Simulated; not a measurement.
# Cu2O (Cuprite) (Pn-3m): a series of runs, part 2 of 2

The steps go on from the part before.

### Step 3. Single point, r2SCAN+D3(BJ), 12.11 Å³/atom (volume scaled by 0.94)

File input.yaml:

```yaml
crystal:
  lattice:
    - [4.1730368231, 0.0, 0.0]
    - [0.0, 4.1730368231, 0.0]
    - [0.0, 0.0, 4.1730368231]
  atoms:
    - { symbol: Cu, position: [0.75, 0.25, 0.75] }
    - { symbol: Cu, position: [0.75, 0.75, 0.25] }
    - { symbol: Cu, position: [0.25, 0.75, 0.75] }
    - { symbol: Cu, position: [0.25, 0.25, 0.25] }
    - { symbol: O, position: [0.5, 0.5, 0.5] }
    - { symbol: O, position: [0.0, 0.0, 0.0] }
hamiltonian:
  xc: r2scan
  pseudopotentials: { kind: paw }
  dispersion: d3bj
kpoints:
  mp_grid: { grid: [6, 6, 6] }
scf:
  occupations: { method: fermi_dirac, width: 0.05 }
output:
  forces: true
  stress: true
  eigenvalues: true
```

Potentials or basis: built-in PAW.

Launch:

```bash
> dft run input.yaml --threads 2 --pin off --max-ram 5120MiB --backend cpu --events-out ev --progress --plain --runs-dir out
```

Standard output:

```text
Warning: the engine holds no damping parameters fitted to this dispersion correction and functional, so the run takes those fitted to r2scan beside the three-body term, which d3bj leaves out (hamiltonian.dispersion, under Limitations)
Warning: RAYON_NUM_THREADS=2 ignored (pool sized by the plan → 2); use --threads N
Engine: dft, aarch64-unknown-linux-gnu
Pseudopotentials: kind: paw
Pseudopotential: Cu, paw, valence charge 19, recommended cutoff 500 eV (meta_gga), Cu.paw
Pseudopotential: O, paw, valence charge 6, recommended cutoff 500 eV (meta_gga), O.paw
Functional definition: r2SCAN
  parameter k0 = 0.174
  parameter k1 = 0.065
  parameter a1 = 4.9479
[... 62 lines left out ...]
  atom   6  O     -0.00000000    -0.00000000    -0.00000000
  max |Σ_I F_I| component: 4.63e-18 eV/Å
--- Stress (GPa, compression-positive) ---
        5.356490      -0.000000       0.000000
       -0.000000       5.356490       0.000000
        0.000000       0.000000       5.356490
  P = ⅓ Tr σ = 5.3565 GPa (53.565 kbar)
--- Band table (eV; the first three rows and the last of 20) ---
  k-point 0: bands = ["-104.1678", "-104.1656", "-104.1656", "-104.1656", "-60.1720", "-60.1523", "-60.1523", "-60.1523", "-59.9501", "-59.9501", "-59.9400", "-59.9400", "-59.9400", "-59.9354", "-59.9354", "-59.9354", "-9.9740", "-9.1278", "3.8622", "3.8622", "3.8622", "6.5020", "6.5020", "6.5020", "6.6240", "8.4860", "8.4860", "8.6792", "8.6792", "8.6792", "9.5955", "9.5955", "9.7567", "9.7567", "9.7567", "9.8686", "9.8686", "9.8686", "10.1215", "10.1215", "10.1215", "11.9195", "11.9195", "11.9195", "12.8411", "13.1742", "13.1742", "20.7434", "20.7434", "20.7434", "21.8270", "21.8270"]
  k-point 1: bands = ["-104.1676", "-104.1658", "-104.1656", "-104.1656", "-60.1707", "-60.1537", "-60.1523", "-60.1523", "-59.9494", "-59.9491", "-59.9407", "-59.9398", "-59.9398", "-59.9364", "-59.9357", "-59.9357", "-9.9172", "-9.1839", "3.9433", "3.9749", "3.9749", "5.9225", "6.2182", "6.2182", "7.0556", "8.5410", "8.6654", "8.6842", "8.8819", "8.8819", "9.5827", "9.6174", "9.6946", "9.7703", "9.7887", "9.7887", "9.9481", "9.9481", "9.9698", "10.0915", "10.0915", "10.9420", "11.8461", "11.8461", "13.0870", "13.6458", "14.2264", "20.1967", "20.4149", "20.5833", "20.5833", "21.2303"]
  k-point 2: bands = ["-104.1672", "-104.1661", "-104.1656", "-104.1656", "-60.1671", "-60.1573", "-60.1523", "-60.1523", "-59.9476", "-59.9465", "-59.9425", "-59.9393", "-59.9393", "-59.9391", "-59.9363", "-59.9363", "-9.7617", "-9.3380", "4.1937", "4.2806", "4.2806", "5.2261", "5.6533", "5.6533", "7.5577", "8.6034", "8.7094", "8.9786", "9.2194", "9.2194", "9.3878", "9.5015", "9.5572", "9.6778", "9.7254", "9.7254", "9.8532", "9.9465", "10.0119", "10.0119", "10.2871", "10.2871", "11.6514", "11.6514", "13.7548", "14.8104", "15.0047", "18.3125", "20.2676", "20.2676", "20.3058", "20.4405"]
  k-point 19: bands = ["-104.1663", "-104.1661", "-104.1661", "-104.1661", "-60.1727", "-60.1522", "-60.1522", "-60.1522", "-59.9491", "-59.9491", "-59.9491", "-59.9360", "-59.9360", "-59.9358", "-59.9358", "-59.9358", "-9.7816", "-9.2137", "3.9861", "3.9861", "3.9861", "5.5577", "5.5577", "5.5577", "8.3137", "8.3137", "8.3137", "9.0279", "9.0279", "9.2997", "9.2997", "9.2997", "9.7084", "9.7084", "9.7084", "9.8840", "9.8840", "9.8840", "10.0634", "10.0634", "10.9441", "11.2673", "11.2673", "11.2673", "14.5332", "14.5332", "14.5332", "17.3898", "17.3898", "17.3898", "19.6617", "20.8083"]
```

Wall time 6 s (2 threads of Arm Neoverse V1, shared host); peak memory 0.52 GiB.

What came out:

* Free energy: -27660.6894 eV
* Pressure: 5.4 GPa
* Band gap on the k mesh: 0.92 eV, direct

Caveat: the PAW data sets come from PBE, with cores solved anew for the run's functional, which leaves a small shift of forces and pressure; the dispersion damping was fitted for another functional or another form of the correction.

### Step 4. Single point, r2SCAN+D3(BJ), 12.37 Å³/atom (volume scaled by 0.96)

input.yaml: that of step 3 with these lines changed.

```diff
@@ -2,5 +2,5 @@
   lattice:
-    - [4.1730368231, 0.0, 0.0]
-    - [0.0, 4.1730368231, 0.0]
-    - [0.0, 0.0, 4.1730368231]
+    - [4.2024253747, 0.0, 0.0]
+    - [0.0, 4.2024253747, 0.0]
+    - [0.0, 0.0, 4.2024253747]
   atoms:
```

Launch:

```bash
> dft run input.yaml --threads 2 --pin off --max-ram 5120MiB --backend cpu --events-out ev --progress --plain --runs-dir out
```

It took 6.5 s on 2 threads of Arm Neoverse V1, shared host; peak memory 0.52 GiB.

Results (log left out):

* Free energy: -27660.7256 eV
* Pressure: 2.2 GPa
* Band gap on the k mesh: 0.87 eV, direct

Caveat: the PAW data sets come from PBE, with cores solved anew for the run's functional, which leaves a small shift of forces and pressure; the dispersion damping was fitted for another functional or another form of the correction.

### Step 5. Single point, r2SCAN+D3(BJ), 12.63 Å³/atom (volume scaled by 0.98)

input.yaml: that of step 4 with these lines changed.

```diff
@@ -2,5 +2,5 @@
   lattice:
-    - [4.2024253747, 0.0, 0.0]
-    - [0.0, 4.2024253747, 0.0]
-    - [0.0, 0.0, 4.2024253747]
+    - [4.2314085345, 0.0, 0.0]
+    - [0.0, 4.2314085345, 0.0]
+    - [0.0, 0.0, 4.2314085345]
   atoms:
@@ -24 +24,5 @@
   eigenvalues: true
+  write_density: true
+  write_potential: true
+  elf: true
+  volumetric_format: npy
```

Launch:

```bash
> dft run input.yaml --threads 2 --pin off --max-ram 5120MiB --backend cpu --events-out ev --progress --plain --runs-dir out
```

Wall time 7.4 s (2 threads of Arm Neoverse V1, shared host); peak memory 0.53 GiB.

Results (log left out):

| Quantity | Value |
| --- | --- |
| Free energy | -27660.7332 eV |
| Pressure | -0.6 GPa |
| Band gap on the k mesh | 0.82 eV, direct |

Caveat: the PAW data sets come from PBE, with cores solved anew for the run's functional, which leaves a small shift of forces and pressure; the dispersion damping was fitted for another functional or another form of the correction.

### Step 6. Single point, r2SCAN+D3(BJ), 12.88 Å³/atom

input.yaml: that of step 5 with these lines changed.

```diff
@@ -2,5 +2,5 @@
   lattice:
-    - [4.2314085345, 0.0, 0.0]
-    - [0.0, 4.2314085345, 0.0]
-    - [0.0, 0.0, 4.2314085345]
+    - [4.26, 0.0, 0.0]
+    - [0.0, 4.26, 0.0]
+    - [0.0, 0.0, 4.26]
   atoms:
```

Potentials or basis: built-in PAW.

Launch:

```bash
> dft run input.yaml --threads 2 --pin off --max-ram 5120MiB --backend cpu --events-out ev --progress --plain --runs-dir out
```

It took 7.5 s on 2 threads of Arm Neoverse V1, shared host; peak memory 0.52 GiB.

Results (log left out):

| Property | Result |
| --- | --- |
| Free energy | -27660.7151 eV |
| Pressure | -3.1 GPa |
| Band gap on the k mesh | 0.77 eV, direct |

Caveat: the PAW data sets come from PBE, with cores solved anew for the run's functional, which leaves a small shift of forces and pressure; the dispersion damping was fitted for another functional or another form of the correction.

### Step 7. Single point, r2SCAN+D3(BJ), 13.14 Å³/atom (volume scaled by 1.02)

input.yaml: that of step 6 with these lines changed.

```diff
@@ -2,5 +2,5 @@
   lattice:
-    - [4.26, 0.0, 0.0]
-    - [0.0, 4.26, 0.0]
-    - [0.0, 0.0, 4.26]
+    - [4.2882127427, 0.0, 0.0]
+    - [0.0, 4.2882127427, 0.0]
+    - [0.0, 0.0, 4.2882127427]
   atoms:
@@ -24,5 +24 @@
   eigenvalues: true
-  write_density: true
-  write_potential: true
-  elf: true
-  volumetric_format: npy
```

Launch:

```bash
> dft run input.yaml --threads 2 --pin off --max-ram 5120MiB --backend cpu --events-out ev --progress --plain --runs-dir out
```

It took 6.2 s on 2 threads of Arm Neoverse V1, shared host; peak memory 0.52 GiB.

Results (log left out):

* Free energy: -27660.6742 eV
* Pressure: -5.3 GPa
* Band gap on the k mesh: 0.73 eV, direct

Caveat: the PAW data sets come from PBE, with cores solved anew for the run's functional, which leaves a small shift of forces and pressure; the dispersion damping was fitted for another functional or another form of the correction.

### Step 8. Single point, r2SCAN+D3(BJ), 13.40 Å³/atom (volume scaled by 1.04)

input.yaml: that of step 7 with these lines changed.

```diff
@@ -2,5 +2,5 @@
   lattice:
-    - [4.2882127427, 0.0, 0.0]
-    - [0.0, 4.2882127427, 0.0]
-    - [0.0, 0.0, 4.2882127427]
+    - [4.3160590603, 0.0, 0.0]
+    - [0.0, 4.3160590603, 0.0]
+    - [0.0, 0.0, 4.3160590603]
   atoms:
```

Launch:

```bash
> dft run input.yaml --threads 2 --pin off --max-ram 5120MiB --backend cpu --events-out ev --progress --plain --runs-dir out
```

Run time: 7.1 s. Hardware: 2 threads of Arm Neoverse V1, shared host; peak memory 0.52 GiB.

It converged, with:

- Free energy: -27660.6132 eV
- Pressure: -7.3 GPa
- Band gap on the k mesh: 0.68 eV, direct

Caveat: the PAW data sets come from PBE, with cores solved anew for the run's functional, which leaves a small shift of forces and pressure; the dispersion damping was fitted for another functional or another form of the correction.

### Step 9. Single point, r2SCAN+D3(BJ), 13.66 Å³/atom (volume scaled by 1.06)

input.yaml: that of step 8 with these lines changed.

```diff
@@ -2,5 +2,5 @@
   lattice:
-    - [4.3160590603, 0.0, 0.0]
-    - [0.0, 4.3160590603, 0.0]
-    - [0.0, 0.0, 4.3160590603]
+    - [4.3435506235, 0.0, 0.0]
+    - [0.0, 4.3435506235, 0.0]
+    - [0.0, 0.0, 4.3435506235]
   atoms:
```

Potentials or basis: built-in PAW.

Launch:

```bash
> dft run input.yaml --threads 2 --pin off --max-ram 5120MiB --backend cpu --events-out ev --progress --plain --runs-dir out
```

It took 6.3 s on 2 threads of Arm Neoverse V1, shared host; peak memory 0.52 GiB.

It converged, with:

```
Free energy            : -27660.5340 eV
Pressure               : -9.1 GPa
Band gap on the k mesh : 0.65 eV, direct
```

Caveat: the PAW data sets come from PBE, with cores solved anew for the run's functional, which leaves a small shift of forces and pressure; the dispersion damping was fitted for another functional or another form of the correction.

### Step 10. Equation of state, r2SCAN+D3(BJ)

No new run: the results of the series are fitted here.

Results:

- Equilibrium volume: 12.57 Å³/atom
- Bulk modulus: 132 GPa
- Pressure derivative of the bulk modulus: 4.7

Energy against volume, from the lowest point:
| volume (Å³/atom) | energy (meV/atom) |
| --- | --- |
| 12.112 | 7.29 |
| 12.369 | 1.27 |
| 12.627 | 0.00 |
| 12.885 | 3.02 |
| 13.142 | 9.84 |
| 13.400 | 20.00 |
| 13.658 | 33.20 |

Caveat: the PAW data sets were made with another functional, which shifts forces and pressure a little; the run has no spin polarisation.

### Step 11. Against experiment

Step 2. A measured gap of Cu2O is 2.17 eV (direct; quoted in “Importance of surface oxygen vacancies for ultrafast hot carrier relaxation and transport in Cu2O”, 2021, arxiv:2103.03167); the calculated 0.54 eV misses it by -1.63 eV. So large a miss can be the level of theory's own, or it may mean another phase, state or a wrong row. The value is that of RPBE, without temperature or zero-point motion. Semilocal functionals fall short of measured gaps as a rule.

Step 10. Measured bulk modulus of Cu2O: 112 GPa (quoted in “Phonons, Nature of Bonding and Their Relation to Anomalous Thermal Expansion Behavior of M2O (M=Au, Ag, Cu)”, 2013, arxiv:1311.4701). This calculation gives 132 GPa (+18.3 %). The fit is for a static lattice scaled at fixed shape and fixed fractional positions.
